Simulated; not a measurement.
An input (plane waves, PAW) for NbSb₂ that has something wrong with it:

```yaml
crystal:
  lattice:
    - [5.17494802, -1.8383138844, -0.0026222857]
    - [5.17494802, 1.8383138844, -0.0026222857]
    - [-4.218677542, 0.0, 7.2826952404]
  atoms:
    - { symbol: Xx, position: [0.1513384266, 0.1513384266, 0.1898301883] }
    - { symbol: Nb, position: [0.8486615734, 0.8486615734, 0.8101698117] }
    - { symbol: Sb, position: [0.4049777747, 0.4049777747, 0.1116522573] }
    - { symbol: Sb, position: [0.5950222253, 0.5950222253, 0.8883477427] }
    - { symbol: Sb, position: [0.8509834666, 0.8509834666, 0.4641322433] }
    - { symbol: Sb, position: [0.1490165334, 0.1490165334, 0.5358677567] }
basis:
  ecutwfc: 420
  ecutrho_ratio: 4
kpoints:
  mp_grid: { grid: [8, 8, 4] }
hamiltonian:
  xc: pbe
scf:
  occupations: { method: gaussian, width: 0.05 }
  max_iter: 60
output:
  forces: true
  stress: true
magnetization:
  noncollinear: true
  spin_orbit: true
```

Launched as:
```sh
dft run input.yaml --threads 4 --pin off --max-ram 7168MiB --backend cpu --events-out ev --progress --plain --runs-dir out
```

Task: What is wrong with it?

Result: An unknown element. Against the sound input: crystal.atoms[0].symbol: "Nb" → "Xx" (the cap on iterations is only a precaution).

What the program printed:

```
Error: YAML parse error: error: line 7 column 17: `Xx` is not an element symbol (H … Og, case-exact)
```

The input was refused before any iteration. It ran for 0.02 s on 4 threads of Arm Neoverse V2, on a shared host, peak memory 0.02 GiB. The run before the change (PBE with spin–orbit coupling, 420 eV, 8×8×4 mesh) gave:

```tsv
run	P (GPa)	gap on the mesh (eV)	cell moment (μB)	largest force component (eV/Å)
sound	0.0	metal	0.00 (no moment typed)	0.000
```

The chain of runs began from a measured cell (COD), expanded in volume.
